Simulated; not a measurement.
## Y2C: the effect of exx share

Crystal: Y2C.

```
Y C
1.0
     1.81242    1.04640    5.98800
    -1.81242    1.04640    5.98800
     0.00000   -2.09280    5.98800
Y C
2 1
Direct
  0.74207 0.74207 0.74207
  0.25793 0.25793 0.25793
  0.00000 0.00000 0.00000
```

Alike in all runs:

- Program: an electronic-structure code
- Task: single point
- Functional: r2SCAN0 form with a typed share of exact exchange
- Potentials or basis: built-in PAW
- Cutoff: 500 eV (not typed: the program's choice for these potentials)
- k mesh: 5 × 5 × 5
- Occupations: fermi-dirac, width 0.05 eV
- Spin: no spin polarisation
- Share of exact exchange: 0.5

Problem. One run gave: pressure 0.8 GPa; largest force 0.25 eV/Å. Which exx share did it use?
A. 0.35
B. 0.25
C. 0
D. 0.15
E. 0.1

Solution. D.

| exx share | functional | pressure (GPa) | largest force (eV/Å) |
| --- | --- | --- | --- |
| 0 | r2SCAN0 form with a typed share of exact exchange | 0.2 | 0.36 |
| 0.1 | r2SCAN0 form with a typed share of exact exchange | 0.7 | 0.26 |
| 0.15 | r2SCAN0 form with a typed share of exact exchange | 0.8 | 0.25 |
| 0.25 | r2SCAN0 | 0.7 | 0.29 |
| 0.35 | r2SCAN0 form with a typed share of exact exchange | 0.5 | 0.35 |
| 0.5 | r2SCAN0 form with a typed share of exact exchange | 0.3 | 0.43 |

Caveats: some runs use coarse meshes; the PAW data sets come from PBE, with cores solved anew for the run's functional, which leaves a small shift of forces and pressure; the thresholds are loose for stress (some runs).

Time and hardware: 6 timed runs behind this (inputs of 3 atoms) took 2.9 to 77 s of wall time each (median 75 s), on 2 threads of Arm Neoverse V1. Among them: r2SCAN0 single point, 74 s. Launch command: `dft run input.yaml --threads 2 --pin off --max-ram 5632MiB --backend cpu --events-out ev --progress --plain --runs-dir out`. The hosts were shared with other jobs. The program was a development build.
